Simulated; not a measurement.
**LaSb: a single-point run**

Aim: a sound single-point run of LaSb. The structure is shown as the input types it.

Computed with an electronic-structure code (density functional or hybrid calculation with the settings of its input, plane waves (as first typed), unless a step's input says otherwise).

3 further runs of the same task are left out: 2 for a known fault of the program, 1 that didn't finish.

**What is known from experiment.**

Shubnikov–de Haas oscillations in single crystals grown from tin flux give the extremal areas of the Fermi surface. For the field along [001], the two lowest frequencies are 210.4 and 430.8 T at 1.8 K [1]. A second study, at 2.5 K, finds 212 T for the electron pocket at X and 430 T for the smaller hole pocket at Γ, the latter from a fit to the angle dependence [2]. The two sets agree to within 1%. A similar fit gives the larger hole pocket a minimum of 890 T, for the field along [011] [2]. Spin–orbit coupling splits the Sb 5p states at Γ by several tenths of an eV, so a calculation must include it before its hole pockets are compared with these frequencies.

Soft-x-ray photoemission at 40 K, on a Bridgman crystal cleaved along (100), places the bottom of the La 5d conduction band at X 0.25–0.3 eV below the Fermi level, and the nearly flat top Sb 5p band there at about 0.5 eV [3]. The source concludes that these bands do not cross. In normal-emission spectra presumed to be of LaSb, a valence band disperses from about 0.5 eV near Γ to about 2.5 eV midway between Γ and X, and returns towards 2 eV near X [3]. Raman spectra at 5 K show a broad peak near 18 meV, assigned to phonons because CeSb shows it too [4]. Since first-order Raman scattering is forbidden in ideal rock salt, this peak is better compared with a phonon density of states than with a zone-centre mode.

Sources

[1] "Presence of Exotic Electronic Surface States in LaBi and LaSb" (2016, arXiv:1607.04178)
[2] "Separation of Electron and Hole Dynamics in the Semimetal LaSb" (2017, arXiv:1708.05416)
[3] "Three-dimensional band structure of LaSb and CeSb:Absence of band inversion" (2017, arXiv:1707.05100)
[4] "Multipole polaron in the devil's staircase of CeSb" (2021, arXiv:2105.11772)

This is context; the session makes no direct comparison.

## 1. The structure to begin with

Symmetry: Fm-3m, No. 225, cubic system. Conventional cell: a = 6.563 Å, b = 6.563 Å, c = 6.563 Å, α = 90.00°, β = 90.00°, γ = 90.00°. La (site symmetry m-3m) is surrounded by 6 Sb at 3.28 Å. Sb (site symmetry m-3m) is surrounded by 6 La at 3.28 Å.

Structure file:

```
La Sb
1.0
     0.00000    3.28139    3.28139
     3.28139    0.00000    3.28139
     3.28139    3.28139    0.00000
La Sb
1 1
Direct
  0.00000 0.00000 0.00000
  0.50000 0.50000 0.50000
```

## 2. Running it

input.yaml

```yaml
crystal:
  lattice:
    - [0.0, 3.2813904529, 3.2813904529]
    - [3.2813904529, 0.0, 3.2813904529]
    - [3.2813904529, 3.2813904529, 0.0]
  atoms:
    - { symbol: La, position: [0.0, 0.0, 0.0] }
    - { symbol: Sb, position: [0.5, 0.5, 0.5] }
kpoints:
  mp_grid: { grid: [2, 4, 6] }
hamiltonian:
  xc: pbe
scf:
  occupations: { method: fermi_dirac, width: 0.02 }
  n_extra_bands: 4
output:
  forces: true
  stress: true
  eigenvalues: true
```

Started as:

```sh
dft run input.yaml --threads 4 --pin off --max-ram 3686MiB --backend cpu --events-out ev --progress --plain --runs-dir out
```

**Question.** How will this run end, and is anything wrong with its input?

This run ends as converged, with warnings (symmetry narrowed by mesh). Its log warns: «crystal.symmetry: narrowed to the stabiliser of the k-point mesh — unitary ops 48 → 4; excluded 44 operations that carry a point of the 2×4×6 mesh (shift [0, 0 ...»

The suspect setting: kpoints.mp_grid.grid is [2, 4, 6]. Unequal divisions along equivalent axes break the crystal's symmetry in the sampling.

Run again and compare: set kpoints.mp_grid.grid to [4, 4, 4].

Of two timed runs behind this (inputs of 2 atoms), the shorter took 1.7 s of wall time and the longer 1.8 s, on 4 threads (processor not recorded). Of these: PBE single point, 1.8 s. The program was a development build.
